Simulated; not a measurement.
## SnO2: a ladder of calculations

Cell of run 1: a computed structure from the Materials Project (it need not be an observed phase), atoms as given.

```cif
data_structure
_symmetry_space_group_name_H-M 'P 1'
_symmetry_Int_Tables_number 1
_cell_length_a 5.8197
_cell_length_b 5.8197
_cell_length_c 5.8197
_cell_angle_alpha 112.130
_cell_angle_beta 108.153
_cell_angle_gamma 108.164
_cell_volume 151.49
loop_
_atom_site_label
_atom_site_type_symbol
_atom_site_fract_x
_atom_site_fract_y
_atom_site_fract_z
_atom_site_occupancy
Sn1 Sn 0.99640 0.24640 0.75000 1
Sn2 Sn 0.00360 0.75360 0.25000 1
Sn3 Sn 0.50000 0.50000 0.50000 1
Sn4 Sn 0.50000 0.00000 0.00000 1
O5 O 0.19350 0.19623 0.50272 1
O6 O 0.69756 0.75406 0.94351 1
O7 O 0.19350 0.69078 0.99728 1
O8 O 0.31056 0.75406 0.55649 1
O9 O 0.68944 0.24594 0.44350 1
O10 O 0.30244 0.24594 0.05649 1
O11 O 0.80650 0.30922 0.00272 1
O12 O 0.80650 0.80377 0.49728 1
```

Sites (sets of like atoms) are named by element and the number of their first atom in this list.

All runs are DFT with the program (plane waves and PAW, scalar-relativistic unless spin–orbit coupling is named, Γ-centred meshes, Fermi–Dirac smearing where given) in this cell.

Run 1: PBE, atoms as given; 420 eV, 5×5×5 k-points, smearing 0.02 eV.
Run 2: r2SCAN, atoms as given; 500 eV, 5×5×5 k-points, smearing 0.02 eV.
Run 3: PBE, atoms as given; 300 eV, 5×5×5 k-points, smearing 0.02 eV; this cutoff lies below the one recommended for these PAW files.

```json
{"run": "1", "Sn1 V_zz (η)": "5.03 (0.97)", "Sn3 V_zz (η)": "5.01 (0.97)", "O V_zz (η)": "-11.31 (0.13)"}
{"run": "2", "Sn1 V_zz (η)": "?", "Sn3 V_zz (η)": "?", "O V_zz (η)": "?"}
{"run": "3", "Sn1 V_zz (η)": "4.98 (1.00)", "Sn3 V_zz (η)": "4.97 (0.99)", "O V_zz (η)": "-10.75 (0.13)"}
```

V_zz in 10²¹ V/m².

Problem. Estimate the row of run 2.

Solution. Sn1: 4.98 (0.96); Sn3: 4.96 (0.96); O: -11.05 (0.11). It lies nearest to run 1, from whose tensors on these sites it differs by 0.26 at most (largest principal value of the difference, on O). Taken one at a time, the cutoff moves the tensors on these sites by up to 0.56 (largest principal value of the change, on O), the functional (r2SCAN with its higher cutoff) by 0.26 (O).

Without spin–orbit coupling (the program notes it for Sn) the gradients can shift by some per cent, and by up to a factor of two, as the program warns. Without spin–orbit coupling (the program notes it for Sn) the gradients can shift by some per cent, and by up to a factor of two, as the program warns. With these PAW files V_zz is typically within 2 to 3 % of all-electron values, but misses above 10 % occur on Sn. The cell isn't the equilibrium one in run 2 (calculated pressure -8 GPa), and the entry's cell may itself be off.

Time and hardware: 3 timed runs behind this (inputs of 12 atoms) needed 14 to 40 s of wall time each, on one thread of Arm Neoverse V2. Launch command: `dft run input.yaml --threads 1 --pin off --max-ram 2560MiB --backend cpu --events-out ev --progress --plain --runs-dir out`. The hosts were shared, so the times are rough. The program was a development build.
